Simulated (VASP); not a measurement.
# TaN (Fm-3m) in VASP: a series of runs

The runs below take TaN through single point, with PBE+U.

Program: VASP 6.6.1. These are calculated values, not measurements. Logs are shortened: lines on timing, memory, paths and dates and some standing lists are left out, and cuts for length are marked.

### 1 Starting point

It takes space group Fm-3m (No. 225, cubic). Conventional cell: a = 4.358 Å, b = 4.358 Å, c = 4.358 Å, α = 90.00°, β = 90.00°, γ = 90.00°. Ta (site symmetry m-3m) is surrounded by 6 N at 2.18 Å. N (site symmetry m-3m) is surrounded by 6 Ta at 2.18 Å.

### 2 Single point, PBE+U, collinear spin, typed start

INCAR reads:

```
PREC = Accurate
ENCUT = 520
EDIFF = 1E-7
ISMEAR = 0
SIGMA = 0.05
LREAL = F
LASPH = T
NELM = 150
ALGO = Normal
ISIF = 2
LWAVE = F
LCHARG = T
ISPIN = 2
MAGMOM = 2 2 0 0
LORBIT = 11
LMAXMIX = 4
LDAU = T
LDAUTYPE = 2
LDAUL = 2 -1
LDAUU = 6 0
LDAUJ = 0 0
LDAUPRINT = 1
GGA = PE
LELF = T
LVHAR = T
NBANDS = 28
```

KPOINTS reads:

```
Automatic mesh
0
Gamma
  7 7 7
```

POSCAR reads:

```
TaN
1.0
    0.0000000000      2.1790013100      2.1790013100
    2.1790013100      0.0000000000      2.1790013100
    4.3580026200      4.3580026200      0.0000000000
Ta N
2 2
Direct
    0.5000000000      0.5000000000      0.2500000000
    0.5000000000      0.5000000000      0.7500000000
    0.0000000000      0.0000000000      0.0000000000
    0.0000000000      0.0000000000      0.5000000000
```

Potentials or basis: VASP PAW PBE potentials, release 64 (Ta_pv, N).

Started as:

```console
> cat potpaw_PBE.64/Ta_pv/POTCAR potpaw_PBE.64/N/POTCAR > POTCAR
> mpirun -np 1 vasp_std > vasp.out
```

OUTCAR:

```text
PREC = Accurate
   ENCUT = 520
   EDIFF = 1E-7
   ISMEAR = 0
   LREAL = F
   LASPH = T
   NELM = 150
   ISIF = 2
   ISPIN = 2
   LORBIT = 11
   GGA = PE

 ion  position               nearest neighbor table
   1  0.500  0.500  0.250-   3 2.18   3 2.18   4 2.18   3 2.18   4 2.18   4 2.18   2 3.08   2 3.08
                             2 3.08   2 3.08   2 3.08   2 3.08
   2  0.500  0.500  0.750-   4 2.18   3 2.18   4 2.18   3 2.18   4 2.18   3 2.18   1 3.08   1 3.08
                             1 3.08   1 3.08   1 3.08   1 3.08
   3  0.000  0.000  0.000-   2 2.18   1 2.18   2 2.18   1 2.18   2 2.18   1 2.18
   4  0.000  0.000  0.500-   1 2.18   1 2.18   2 2.18   1 2.18   2 2.18   2 2.18

  LATTYP: Found a trigonal (rhomboedric) cell.
 ALAT       =     5.3374413584
 COS(alpha) =     0.8333333333

  Lattice vectors:

 A1 = (   4.3580026200,   2.1790013100,  -2.1790013100)
 A2 = (   2.1790013100,   2.1790013100,  -4.3580026200)
 A3 = (   2.1790013100,   4.3580026200,  -2.1790013100)

Analysis of symmetry for initial positions (statically):
=====================================================================
 Subroutine PRICEL returns following result:

  LATTYP: Found a face centered cubic cell.
 ALAT       =     4.3580026200
[... 12 lines left out ...]
 Subroutine GETGRP returns: Found 12 space group operations
 (whereof 12 operations were pure point group operations)
 out of a pool of 12 trial point group operations.

The static configuration has the point symmetry D_3d.

Analysis of symmetry for dynamics (positions and initial velocities):
=====================================================================
 Subroutine PRICEL returns following result:

  LATTYP: Found a face centered cubic cell.
 ALAT       =     4.3580026200
[... 12 lines left out ...]
 Subroutine GETGRP returns: Found 12 space group operations
 (whereof 12 operations were pure point group operations)
 out of a pool of 12 trial point group operations.

The dynamic configuration has the point symmetry D_3d.

Analysis of structural, dynamic, and magnetic symmetry:
=====================================================================
 Subroutine PRICEL returns following result:

  LATTYP: Found a face centered cubic cell.
 ALAT       =     4.3580026200
[... 12 lines left out ...]
 Subroutine GETGRP returns: Found 12 space group operations
 (whereof 12 operations were pure point group operations)
 out of a pool of 12 trial point group operations.

The overall configuration has the point symmetry D_3d.

 Subroutine INISYM returns: Found 12 space group operations
 (whereof 12 operations are pure point group operations),
 and found     2 'primitive' translations

----------------------------------------------------------------------------------------

                                     Primitive cell

  volume of cell :      20.6920

  direct lattice vectors                    reciprocal lattice vectors
     0.000000000  2.179001310  2.179001310    -0.229462918  0.229462918  0.229462918
     2.179001310  0.000000000  2.179001310     0.229462918 -0.229462918  0.229462918
[... 145 lines left out ...]
 -0.0008 -0.0004  0.1934 -0.0004 -0.0000
  0.0013 -0.0013 -0.0004  0.2579 -0.0007
  0.0000  0.0007 -0.0000 -0.0007  0.1934

 occupancies and eigenvectors

  o =  0.1934  v =  0.0000  0.0000  0.0000  0.0000  0.0000 -0.0116 -0.0052 -0.9977 -0.0065 -0.0656      0.0000  0.0000  0.0000  0.0000  0.0000  0.0000  0.0000  0.0000  0.0000  0.0000
  o =  0.1934  v =  0.0000  0.0000  0.0000  0.0000  0.0000 -0.0008 -0.0105 -0.0656  0.0097  0.9977      0.0000  0.0000  0.0000  0.0000  0.0000  0.0000  0.0000  0.0000  0.0000  0.0000
  o =  0.1934  v =  0.0071 -0.0045  0.6073  0.0116  0.7943  0.0000  0.0000  0.0000  0.0000  0.0000      0.0000  0.0000  0.0000  0.0000  0.0000  0.0000  0.0000  0.0000  0.0000  0.0000
  o =  0.1934  v = -0.0093 -0.0108 -0.7943  0.0015  0.6073  0.0000  0.0000  0.0000  0.0000  0.0000      0.0000  0.0000  0.0000  0.0000  0.0000  0.0000  0.0000  0.0000  0.0000  0.0000
  o =  0.2552  v =  0.0000  0.0000  0.0000  0.0000  0.0000 -0.5774  0.5774 -0.0000  0.5774 -0.0000      0.0000  0.0000  0.0000  0.0000  0.0000  0.0000  0.0000  0.0000  0.0000  0.0000
  o =  0.2553  v = -0.5774  0.5774 -0.0000  0.5774 -0.0000  0.0000  0.0000  0.0000  0.0000  0.0000      0.0000  0.0000  0.0000  0.0000  0.0000  0.0000  0.0000  0.0000  0.0000  0.0000
  o =  0.2592  v = -0.3065  0.5021  0.0054 -0.8086  0.0132  0.0000  0.0000  0.0000  0.0000  0.0000      0.0000  0.0000  0.0000  0.0000  0.0000  0.0000  0.0000  0.0000  0.0000  0.0000
  o =  0.2592  v =  0.7567  0.6438 -0.0132  0.1129  0.0054  0.0000  0.0000  0.0000  0.0000  0.0000      0.0000  0.0000  0.0000  0.0000  0.0000  0.0000  0.0000  0.0000  0.0000  0.0000
  o =  0.2593  v =  0.0000  0.0000  0.0000  0.0000  0.0000  0.3263 -0.4850 -0.0057  0.8113 -0.0131      0.0000  0.0000  0.0000  0.0000  0.0000  0.0000  0.0000  0.0000  0.0000  0.0000
  o =  0.2593  v =  0.0000  0.0000  0.0000  0.0000  0.0000  0.7484  0.6567 -0.0131  0.0917  0.0057      0.0000  0.0000  0.0000  0.0000  0.0000  0.0000  0.0000  0.0000  0.0000  0.0000

atom =   2  type =  1  l = 2

 onsite density matrix

spin component  1

  0.2579  0.0013 -0.0008  0.0013  0.0000
  0.0013  0.2579 -0.0004 -0.0013  0.0007
 -0.0008 -0.0004  0.1934 -0.0004  0.0000
  0.0013 -0.0013 -0.0004  0.2579 -0.0007
  0.0000  0.0007  0.0000 -0.0007  0.1934

spin component  2

  0.2579  0.0013 -0.0008  0.0013  0.0000
  0.0013  0.2579 -0.0004 -0.0013  0.0007
 -0.0008 -0.0004  0.1934 -0.0004  0.0000
  0.0013 -0.0013 -0.0004  0.2579 -0.0007
  0.0000  0.0007  0.0000 -0.0007  0.1934

 occupancies and eigenvectors

  o =  0.1934  v =  0.0000  0.0000  0.0000  0.0000  0.0000 -0.0116 -0.0062 -0.9991 -0.0054  0.0401      0.0000  0.0000  0.0000  0.0000  0.0000  0.0000  0.0000  0.0000  0.0000  0.0000
  o =  0.1934  v =  0.0000  0.0000  0.0000  0.0000  0.0000  0.0005 -0.0099  0.0401  0.0103  0.9991      0.0000  0.0000  0.0000  0.0000  0.0000  0.0000  0.0000  0.0000  0.0000  0.0000
  o =  0.1934  v = -0.0115 -0.0072 -0.9902 -0.0044  0.1388  0.0000  0.0000  0.0000  0.0000  0.0000      0.0000  0.0000  0.0000  0.0000  0.0000  0.0000  0.0000  0.0000  0.0000  0.0000
  o =  0.1934  v =  0.0016 -0.0092  0.1388  0.0108  0.9902  0.0000  0.0000  0.0000  0.0000  0.0000      0.0000  0.0000  0.0000  0.0000  0.0000  0.0000  0.0000  0.0000  0.0000  0.0000
  o =  0.2552  v =  0.0000  0.0000  0.0000  0.0000  0.0000  0.5774 -0.5774 -0.0000 -0.5774  0.0000      0.0000  0.0000  0.0000  0.0000  0.0000  0.0000  0.0000  0.0000  0.0000  0.0000
  o =  0.2553  v =  0.5774 -0.5774 -0.0000 -0.5774  0.0000  0.0000  0.0000  0.0000  0.0000  0.0000      0.0000  0.0000  0.0000  0.0000  0.0000  0.0000  0.0000  0.0000  0.0000  0.0000
  o =  0.2592  v =  0.7938  0.2318 -0.0139  0.5621 -0.0033  0.0000  0.0000  0.0000  0.0000  0.0000      0.0000  0.0000  0.0000  0.0000  0.0000  0.0000  0.0000  0.0000  0.0000  0.0000
  o =  0.2592  v = -0.1907 -0.7828  0.0033  0.5921 -0.0139  0.0000  0.0000  0.0000  0.0000  0.0000      0.0000  0.0000  0.0000  0.0000  0.0000  0.0000  0.0000  0.0000  0.0000  0.0000
  o =  0.2593  v =  0.0000  0.0000  0.0000  0.0000  0.0000  0.7951  0.2371 -0.0139  0.5580 -0.0032      0.0000  0.0000  0.0000  0.0000  0.0000  0.0000  0.0000  0.0000  0.0000  0.0000
  o =  0.2593  v =  0.0000  0.0000  0.0000  0.0000  0.0000  0.1853  0.7812 -0.0032 -0.5960  0.0139      0.0000  0.0000  0.0000  0.0000  0.0000  0.0000  0.0000  0.0000  0.0000  0.0000

 number of electron      31.9999999 magnetization      -0.0002573

 Free energy of the ion-electron system (eV)
  ---------------------------------------------------
  ext. energy  EPLUGINS =         0.00000000
  ---------------------------------------------------
  free energy    TOTEN  =       -32.59138501 eV

  energy without entropy =      -32.59001076  energy(sigma->0) =      -32.59069788

 E-fermi :  10.7012     XC(G=0): -13.6119

 val. band max:       10.6954793627   @ k =  -0.2857   0.0000   0.1429
 cond. band min:      10.7517788935   @ k =   0.4286   0.2857   0.2857
 fundamental gap:      0.0562995307
 Fermi energy:        10.7011712753

 spin component 1

 k-point     1 :       0.0000    0.0000    0.0000
  band No.  band energies     occupation
      1     -27.2902      1.00000
      2     -26.4777      1.00000
      3     -26.4777      1.00000
      4     -26.3912      1.00000
      5     -26.3894      1.00000
      6     -26.3894      1.00000
[... 1481 lines left out ...]
     27      20.4402      0.00000
     28      21.5066      0.00000

 [... further k-points ...]

------------------------ aborting loop because EDIFF is reached ----------------------------------------

  FORCE on cell =-STRESS in cart. coord.  units (eV):
  Direction    XX          YY          ZZ          XY          YZ          ZX
  --------------------------------------------------------------------------------------
  -------------------------------------------------------------------------------------
  Total        9.1821128      9.1821128      9.1821128     -0.0780726      0.0780726      0.0780726
  in kB      355.4845582    355.4845582    355.4845582     -3.0225714      3.0225714      3.0225714
  external PRESSURE =     355.4845582 kB  Pullay stress =       0.0000000 kB

 VOLUME and BASIS-vectors are now :
 -----------------------------------------------------------------------------
  energy-cutoff  :      520.00
  volume of cell :       41.38
      direct lattice vectors                 reciprocal lattice vectors
     0.000000000  2.179001310  2.179001310    -0.229462918  0.229462918  0.229462918
     2.179001310  0.000000000  2.179001310     0.229462918 -0.229462918  0.229462918
     4.358002620  4.358002620  0.000000000     0.114731459  0.114731459 -0.114731459

 POSITION                                       TOTAL-FORCE (eV/Angst)
 -----------------------------------------------------------------------------------
      2.17900      2.17900      2.17900        -0.000000     -0.000000      0.000000
      4.35800      4.35800      2.17900         0.000000      0.000000     -0.000000
      0.00000      0.00000      0.00000        -0.000000     -0.000000     -0.000000
      2.17900      2.17900      0.00000        -0.000000     -0.000000     -0.000000
 -----------------------------------------------------------------------------------
    total drift:                               -0.000000     -0.000000     -0.000000

  FREE ENERGIE OF THE ION-ELECTRON SYSTEM (eV)
  ---------------------------------------------------
  free  energy   TOTEN  =       -32.5913850056 eV

  energy  without entropy=      -32.5900107554  energy(sigma->0) =      -32.59069788

 total charge

# of ion       s       p       d       tot
------------------------------------------
    1        0.300   6.257   2.272   8.829
    2        0.300   6.257   2.272   8.829
    3        1.232   2.605   0.000   3.837
    4        1.232   2.605   0.000   3.837
--------------------------------------------------
tot          3.063  17.724   4.545  25.332

 magnetization (x)

# of ion       s       p       d       tot
------------------------------------------
    1       -0.000  -0.000  -0.000  -0.000
    2       -0.000  -0.000  -0.000  -0.000
    3       -0.000   0.000   0.000   0.000
    4       -0.000   0.000   0.000   0.000
--------------------------------------------------
tot         -0.000   0.000  -0.000  -0.000
```

Wall time 2.1 min (1 thread of Intel Xeon Platinum 8488C (Sapphire Rapids), shared host); peak memory 0.23 GiB.

What came out:

```
Free energy                                           : -32.5914 eV
Pressure                                              : 35.5 GPa
Band gap on the k mesh                                : none (metal or under the smearing width)
Net moment                                            : 0.00 μB per cell
Valence electrons inside the program's atomic spheres : Ta 8.83; N 3.84
```

Levels at points of the mesh, in eV from the Fermi level:
Spin up:
```
           k point  band 14  band 15  band 16  band 17  band 18  band 19
(0.00, 0.00, 0.00)    -4.36    -2.15    -2.15    -2.13     0.53     0.53
```
Spin down:
```
           k point  band 13  band 14  band 15  band 16  band 17  band 18  band 19  band 20
(0.00, 0.00, 0.00)    -4.36    -4.36    -2.15    -2.15    -2.13     0.53     0.53     1.08
```

Eigenvalues of the final occupation matrices:
```
    site  spin  trace               eigenvalues
site 1 d     1   1.16  0.19 0.19 0.26 0.26 0.26
site 1 d     2   1.16  0.19 0.19 0.26 0.26 0.26
site 2 d     1   1.16  0.19 0.19 0.26 0.26 0.26
site 2 d     2   1.16  0.19 0.19 0.26 0.26 0.26
```

Caveat: the pressure on the cell as given is tens of GPa. Spin-orbit coupling is left out, which matters for the levels of Ta.

### 3 Single point, PBE+U, collinear spin, zero start

INCAR reads:

```
ALGO = Fast
EDIFF = 1E-7
ENCUT = 520
GGA = PE
ISIF = 2
ISMEAR = 0
ISPIN = 2
LASPH = T
LCHARG = F
LDAU = T
LDAUJ = 0 0
LDAUL = 2 -1
LDAUPRINT = 1
LDAUTYPE = 2
LDAUU = 6 0
LMAXMIX = 4
LORBIT = 11
LREAL = F
LWAVE = F
MAGMOM = 0 0 0 0
NBANDS = 28
NELM = 150
NUPDOWN = 0.0
PREC = Accurate
SIGMA = 0.05
```

KPOINTS reads:

```
k-points
0
Gamma
  7 7 7
```

POSCAR is that of step 2.

Potentials or basis: VASP PAW PBE potentials, release 64 (Ta_pv, N).

Started as:

```console
> cat potpaw_PBE.64/Ta_pv/POTCAR potpaw_PBE.64/N/POTCAR > POTCAR
> mpirun -np 1 vasp_std > vasp.out
```

Wall time 1.7 min (1 thread of Intel Xeon Platinum 8488C (Sapphire Rapids), shared host); peak memory 0.23 GiB.

The run converged. Its results:

```yaml
Free_energy: -32.5914 eV
Pressure: 35.5 GPa
Net_moment: 0.00 μB per cell
Valence_electrons_inside_the_program's_atomic_spheres: Ta 8.83; N 3.84
```

Stress tensor (GPa, compression positive):
```
35.55 -0.30  0.30
-0.30 35.55  0.30
 0.30  0.30 35.55
```

Eigenvalues of the final occupation matrices:
```csv
site,spin,trace,eigenvalues
site 1 d,1,1.16,0.19 0.19 0.26 0.26 0.26
site 1 d,2,1.16,0.19 0.19 0.26 0.26 0.26
site 2 d,1,1.16,0.19 0.19 0.26 0.26 0.26
site 2 d,2,1.16,0.19 0.19 0.26 0.26 0.26
```

Caveat: the pressure on the cell as given is tens of GPa; the total moment is fixed, so each spin has its own Fermi level. The state reached can hang on the start; a lower one may exist.
